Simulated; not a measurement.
# SnIr (P6_3/mmc): a series of runs

One crystal, SnIr, is run at these levels: PBEsol; tasks: single point, equation of state.

Program: an electronic-structure code. These are calculated values, not measurements. Logs are shortened: lines on timing, memory, paths and dates and some standing lists are left out, and cuts for length are marked.

**1. The crystal as given**

The structure is hexagonal, space group P6_3/mmc (No. 194). Conventional cell: a = 3.980 Å, b = 3.980 Å, c = 5.556 Å, α = 90.00°, β = 90.00°, γ = 120.00°. Around Ir (site symmetry -3m) lie 6 Sn at 2.69 Å and 2 Ir at 2.78 Å. Around Sn (site symmetry -6m2) lie 6 Ir at 2.69 Å.

**2. Single point, PBEsol, 17.91 Å³/atom (volume scaled by 0.94)**

Contents of input.yaml:

```yaml
crystal:
  lattice:
    - [3.8987527127, 0.0, 0.0]
    - [-1.9493763563, 3.3764188923, 0.0]
    - [0.0, 0.0, 5.44258042]
  atoms:
    - { symbol: Ir, position: [0.0, 0.0, 0.5] }
    - { symbol: Ir, position: [0.0, 0.0, 0.0] }
    - { symbol: Sn, position: [0.6666666667, 0.3333333333, 0.75] }
    - { symbol: Sn, position: [0.3333333333, 0.6666666667, 0.25] }
kpoints:
  mp_grid: { grid: [8, 8, 5] }
scf:
  occupations: { method: fermi_dirac, width: 0.05 }
hamiltonian:
  xc: pbesol
  pseudopotentials: { kind: all_electron, lapw: { basis_error: 0.002 } }
output:
  forces: true
  stress: true
  eigenvalues: true
```

Potentials or basis: all-electron LAPW, scalar-relativistic.

On the command line:

```
dft run input.yaml --threads 2 --pin off --max-ram 6144MiB --backend cpu --events-out ev --progress --plain --runs-dir out
```

Log:

```text
Warning: RAYON_NUM_THREADS=2 ignored (pool sized by the plan → 2); use --threads N
LAPW: plane waves up to 8.575 Å⁻¹, error target 2.0e-3 eV per atom; small_component_spin mean_spin; Sn in spheres of 1.310 Å, 22 of its electrons in bands, Dirac shells []; Ir in spheres of 1.321 Å, 41 of its electrons in bands, Dirac shells [] (how accurate: hamiltonian.pseudopotentials.lapw.basis_error, Limitations)
Engine: dft, x86_64-unknown-linux-gnu
Pseudopotentials: kind: all_electron
Pseudopotential: Ir, LAPW, valence charge 41, lapw/all_electron/scalar/gaussian/Ir, Koelling and Harmon's equation, gaussian nucleus
Pseudopotential: Sn, LAPW, valence charge 22, lapw/all_electron/scalar/gaussian/Sn, Koelling and Harmon's equation, gaussian nucleus
Functional definition: PBEsol
  exchange = pbesol_x
  correlation = pbesol_c
Crystal: 4 atoms, lattice volume = 71.645 Å³
Basis set: ecut = 280.1765723900336 eV, 759 PW (Γ), exchange–correlation at level 2
Bands: 76, of which v1, the nominal top of the filled ones, is band 63 counted from 1 (62 counted from 0)
Symmetry: 24 space group operations
Space group: P63/mmc (ITA 194), of the structure as read, at distance tolerance 4.2e-5 Å
k-points: 30 of 320
Non-local potential: Ir, projectors of the file, none
Non-local potential: Sn, projectors of the file, none
Initial density: superposition of atomic densities (chi_scale 0.1, normalization cell, long waves kept (reshape's long-wave potential 0.00 eV rms))
Initial wavefunctions: plane waves of lowest kinetic energy (no species holds an atomic orbital)
Functional: x = pbesol(κ = 0.804, μ = 0.12345679012345678), c = pbesol(β = 0.046)
[... 16 lines left out ...]
Internal energy: -1305810.099763 eV  (E = F + TS)
E sigma→0 (E₀):  -1305810.105956 eV
Entropy (-TS):   -0.012386 eV (-3.096 meV/atom)
Fermi energy:    22.650186 eV
--- Per-component energies (eV) ---
  E_band       = -7386.033116
  E_kinetic    = 1450642.215333
  E_xc         = -27528.909832
  E_electrostatic = -2728923.405264  (all electrons and nuclei)
  E_smearing   = -0.012386  (= −TS)
  E_closure    = 0.000000  (closes the sum)
  E_atoms      = -1305780.670163  (free atoms, spherical and without spin; not in F)
  Σ components = -1305810.112149   (vs F -1305810.112149, Δ=0.00e0)
  Basis errors (estimates in eV, not in F): energy 6.9e-4 per atom: plane waves 6.0e-4 (3.3e-4 summed), levels above the bands 2.0e-102, relativity 6.2e-8, radial functions 8.3e-5, core shells 9.3e-7; eigenvalues (radial functions only) 3.1e-6; not estimated: angular momenta, meshes, grids; target (lapw.basis_error) 2.0e-3; muffin-tin radii Sn 1.310 Å, Ir 1.321 Å
--- Forces (eV/Å), atoms counted from 1 ---
  atom   1  Ir     0.00000000     0.00000000     0.00000000
  atom   2  Ir     0.00000000    -0.00000000     0.00000000
  atom   3  Sn     0.00000000    -0.00000000    -0.00000000
  atom   4  Sn     0.00000000     0.00000000     0.00000000
  max |Σ_I F_I| component: 9.25e-18 eV/Å
--- Stress (GPa, compression-positive) ---
       13.057980      -0.000000       0.000000
       -0.000000      13.057980      -0.000000
        0.000000      -0.000000      17.470121
  P = ⅓ Tr σ = 14.5287 GPa (145.287 kbar)
--- Band table (eV; the first three rows and the last of 30) ---
  k-point 0: bands = ["-261.3036", "-261.3036", "-261.3036", "-261.3036", "-261.2933", "-261.2933", "-261.2516", "-261.2516", "-261.2516", "-261.2516", "-106.1548", "-106.1547", "-68.8629", "-68.8409", "-62.0234", "-62.0224", "-61.9895", "-61.9895", "-61.9892", "-61.9892", "-33.2125", "-33.2088", "-33.1790", "-33.1790", "-33.1765", "-33.1765", "-33.1680", "-33.1679", "-33.1501", "-33.1501", "-33.1490", "-33.1490", "-33.1396", "-33.1367", "-26.0695", "-25.7846", "-25.7846", "-25.7412", "-25.7412", "-25.6429", "1.4913", "1.4913", "1.5675", "1.5675", "1.5977", "1.6046", "1.6111", "1.6111", "1.6354", "1.6354", "10.9434", "16.2454", "16.3189", "17.9188", "17.9685", "17.9685", "19.5358", "19.5358", "20.5635", "20.5635", "22.2034", "22.2034", "25.6399", "25.6399", "25.8441", "27.4738", "28.1333", "30.3084", "30.3084", "30.3314", "30.3314", "31.7314", "32.8101", "33.4050", "33.4050", "33.7710"]
  k-point 1: bands = ["-261.3036", "-261.3036", "-261.3036", "-261.3036", "-261.2933", "-261.2933", "-261.2516", "-261.2516", "-261.2516", "-261.2516", "-106.1548", "-106.1547", "-68.8608", "-68.8430", "-62.0233", "-62.0225", "-61.9895", "-61.9895", "-61.9892", "-61.9892", "-33.2122", "-33.2092", "-33.1788", "-33.1788", "-33.1768", "-33.1768", "-33.1680", "-33.1679", "-33.1500", "-33.1500", "-33.1491", "-33.1491", "-33.1394", "-33.1370", "-26.0297", "-25.7805", "-25.7805", "-25.7453", "-25.7453", "-25.6846", "1.5039", "1.5039", "1.5701", "1.5701", "1.5989", "1.6045", "1.6079", "1.6079", "1.6230", "1.6230", "11.1885", "14.5237", "18.0973", "18.1654", "18.1654", "18.2106", "19.6938", "19.6938", "20.2562", "20.2562", "21.6908", "21.6908", "24.9694", "26.3792", "26.3792", "27.1614", "27.9724", "30.0574", "30.0574", "30.5865", "30.5865", "31.5393", "32.7347", "32.8326", "32.9503", "32.9503"]
  k-point 2: bands = ["-261.3036", "-261.3036", "-261.3036", "-261.3036", "-261.2933", "-261.2933", "-261.2516", "-261.2516", "-261.2516", "-261.2516", "-106.1548", "-106.1547", "-68.8553", "-68.8485", "-62.0231", "-62.0227", "-61.9894", "-61.9894", "-61.9893", "-61.9893", "-33.2112", "-33.2101", "-33.1781", "-33.1781", "-33.1774", "-33.1774", "-33.1680", "-33.1680", "-33.1498", "-33.1498", "-33.1494", "-33.1494", "-33.1387", "-33.1378", "-25.9246", "-25.7928", "-25.7696", "-25.7696", "-25.7562", "-25.7562", "1.5363", "1.5363", "1.5686", "1.5686", "1.5988", "1.5988", "1.6001", "1.6001", "1.6015", "1.6036", "11.9026", "13.0351", "18.7220", "18.7220", "18.9264", "19.2496", "19.5136", "19.5136", "20.1487", "20.1487", "20.8483", "20.8483", "24.2654", "25.3605", "27.8140", "27.8140", "28.8365", "29.1814", "29.1814", "30.0724", "31.2588", "31.2588", "32.0853", "32.0853", "32.7319", "32.8166"]
  k-point 29: bands = ["-261.3036", "-261.3036", "-261.3036", "-261.3036", "-261.2933", "-261.2933", "-261.2516", "-261.2516", "-261.2516", "-261.2516", "-106.1548", "-106.1547", "-68.8552", "-68.8483", "-62.0230", "-62.0230", "-61.9895", "-61.9895", "-61.9894", "-61.9893", "-33.2112", "-33.2101", "-33.1782", "-33.1781", "-33.1774", "-33.1774", "-33.1680", "-33.1680", "-33.1498", "-33.1498", "-33.1494", "-33.1494", "-33.1386", "-33.1377", "-25.9231", "-25.7921", "-25.7772", "-25.7747", "-25.7631", "-25.7610", "1.5261", "1.5407", "1.5426", "1.5780", "1.6000", "1.6082", "1.6209", "1.6260", "1.6542", "1.6551", "14.6152", "14.6761", "17.0824", "17.5737", "18.0250", "18.8104", "19.4114", "19.5281", "20.2437", "20.6415", "20.7220", "21.0546", "22.2435", "22.6428", "23.2391", "23.9971", "29.2922", "29.2957", "31.2071", "31.3988", "32.1462", "33.1233", "33.6038", "34.2300", "35.1810", "35.2552"]
```

Wall time 57 s (2 threads of Intel Xeon at 2.50GHz (Skylake/Cascade Lake), shared host); peak memory 0.62 GiB.

What came out:

```yaml
Free_energy: -1305810.1121 eV
Pressure: 14.5 GPa
Band_gap_on_the_k_mesh: none (metal or under the smearing width)
```

**3. Single point, PBEsol, 18.29 Å³/atom (volume scaled by 0.96)**

Edit input.yaml of step 2 so:

```diff
@@ -2,5 +2,5 @@
   lattice:
-    - [3.8987527127, 0.0, 0.0]
-    - [-1.9493763563, 3.3764188923, 0.0]
-    - [0.0, 0.0, 5.44258042]
+    - [3.9262096223, 0.0, 0.0]
+    - [-1.9631048112, 3.4001972736, 0.0]
+    - [0.0, 0.0, 5.480909714]
   atoms:
```

Potentials or basis: all-electron LAPW, scalar-relativistic.

On the command line:

```
dft run input.yaml --threads 2 --pin off --max-ram 6144MiB --backend cpu --events-out ev --progress --plain --runs-dir out
```

Run time: 39 s. Hardware: 2 threads of Intel Xeon at 2.50GHz (Skylake/Cascade Lake), shared host; peak memory 0.62 GiB.

The run converged. Its results:

* Free energy: -1305810.2266 eV
* Pressure: 9.6 GPa
* Band gap on the k mesh: none (metal or under the smearing width)

**4. Single point, PBEsol, 18.67 Å³/atom (volume scaled by 0.98)**

Edit input.yaml of step 3 so:

```diff
@@ -2,5 +2,5 @@
   lattice:
-    - [3.9262096223, 0.0, 0.0]
-    - [-1.9631048112, 3.4001972736, 0.0]
-    - [0.0, 0.0, 5.480909714]
+    - [3.9532877857, 0.0, 0.0]
+    - [-1.9766438929, 3.423647651, 0.0]
+    - [0.0, 0.0, 5.5187102858]
   atoms:
```

On the command line:

```
dft run input.yaml --threads 2 --pin off --max-ram 6144MiB --backend cpu --events-out ev --progress --plain --runs-dir out
```

Run time: 44 s. Hardware: 2 threads of Intel Xeon at 2.50GHz (Skylake/Cascade Lake), shared host; peak memory 0.61 GiB.

It converged, with:

```
Free energy            : -1305810.2970 eV
Pressure               : 5.3 GPa
Band gap on the k mesh : none (metal or under the smearing width)
```

**5. Single point, PBEsol, 19.05 Å³/atom**

Edit input.yaml of step 4 so:

```diff
@@ -2,5 +2,5 @@
   lattice:
-    - [3.9532877857, 0.0, 0.0]
-    - [-1.9766438929, 3.423647651, 0.0]
-    - [0.0, 0.0, 5.5187102858]
+    - [3.98, 0.0, 0.0]
+    - [-1.99, 3.4467811071, 0.0]
+    - [0.0, 0.0, 5.556]
   atoms:
```

On the command line:

```
dft run input.yaml --threads 2 --pin off --max-ram 6144MiB --backend cpu --events-out ev --progress --plain --runs-dir out
```

Wall time 43 s (2 threads of Intel Xeon at 2.50GHz (Skylake/Cascade Lake), shared host); peak memory 0.61 GiB.

It converged, with:

* Free energy: -1305810.3284 eV
* Pressure: 1.4 GPa
* Band gap on the k mesh: none (metal or under the smearing width)

**6. Single point, PBEsol, 19.44 Å³/atom (volume scaled by 1.02)**

Edit input.yaml of step 5 so:

```diff
@@ -2,5 +2,5 @@
   lattice:
-    - [3.98, 0.0, 0.0]
-    - [-1.99, 3.4467811071, 0.0]
-    - [0.0, 0.0, 5.556]
+    - [4.006358384, 0.0, 0.0]
+    - [-2.003179192, 3.4696081373, 0.0]
+    - [0.0, 0.0, 5.5927957743]
   atoms:
```

Potentials or basis: all-electron LAPW, scalar-relativistic.

On the command line:

```
dft run input.yaml --threads 2 --pin off --max-ram 6144MiB --backend cpu --events-out ev --progress --plain --runs-dir out
```

Run time: 41 s. Hardware: 2 threads of Intel Xeon at 2.50GHz (Skylake/Cascade Lake), shared host; peak memory 0.61 GiB.

It converged, with:

```yaml
Free_energy: -1305810.3250 eV
Pressure: -2.0 GPa
Band_gap_on_the_k_mesh: none (metal or under the smearing width)
```

**7. Single point, PBEsol, 19.82 Å³/atom (volume scaled by 1.04)**

Edit input.yaml of step 6 so:

```diff
@@ -2,5 +2,5 @@
   lattice:
-    - [4.006358384, 0.0, 0.0]
-    - [-2.003179192, 3.4696081373, 0.0]
-    - [0.0, 0.0, 5.5927957743]
+    - [4.0323744272, 0.0, 0.0]
+    - [-2.0161872136, 3.4921386916, 0.0]
+    - [0.0, 0.0, 5.6291136476]
   atoms:
```

On the command line:

```
dft run input.yaml --threads 2 --pin off --max-ram 6144MiB --backend cpu --events-out ev --progress --plain --runs-dir out
```

Run time: 42 s. Hardware: 2 threads of Intel Xeon at 2.50GHz (Skylake/Cascade Lake), shared host; peak memory 0.61 GiB.

Results (log left out):

```
Free energy            : -1305810.2909 eV
Pressure               : -5.1 GPa
Band gap on the k mesh : none (metal or under the smearing width)
```

**8. Single point, PBEsol, 20.20 Å³/atom (volume scaled by 1.06)**

Edit input.yaml of step 7 so:

```diff
@@ -2,5 +2,5 @@
   lattice:
-    - [4.0323744272, 0.0, 0.0]
-    - [-2.0161872136, 3.4921386916, 0.0]
-    - [0.0, 0.0, 5.6291136476]
+    - [4.0580590332, 0.0, 0.0]
+    - [-2.0290295166, 3.5143822129, 0.0]
+    - [0.0, 0.0, 5.6649688414]
   atoms:
```

On the command line:

```
dft run input.yaml --threads 2 --pin off --max-ram 6144MiB --backend cpu --events-out ev --progress --plain --runs-dir out
```

It took 43 s on 2 threads of Intel Xeon at 2.50GHz (Skylake/Cascade Lake), shared host; peak memory 0.61 GiB.

Results (log left out):

```
Free energy            : -1305810.2293 eV
Pressure               : -7.8 GPa
Band gap on the k mesh : none (metal or under the smearing width)
```

**9. Equation of state, PBEsol**

Potentials or basis: all-electron LAPW, scalar-relativistic.

This step only gathers the single runs of the series.

Results:

```
Equilibrium volume                        : 19.20 Å³/atom
Bulk modulus at fixed shape and positions : 175 GPa
Pressure derivative of the bulk modulus   : 5.0
```

Energy against volume, from the lowest point:
| volume (Å³/atom) | energy (meV/atom) |
| --- | --- |
| 17.911 | 54.06 |
| 18.292 | 25.45 |
| 18.673 | 7.85 |
| 19.055 | 0.00 |
| 19.436 | 0.84 |
| 19.817 | 9.38 |
| 20.198 | 24.76 |

Caveat: the cell was scaled at fixed shape and fractional positions, which overstates the stiffness of a crystal with free parameters, most of all of layers and chains. The run has no spin-orbit coupling, so splittings on Ir are missing.
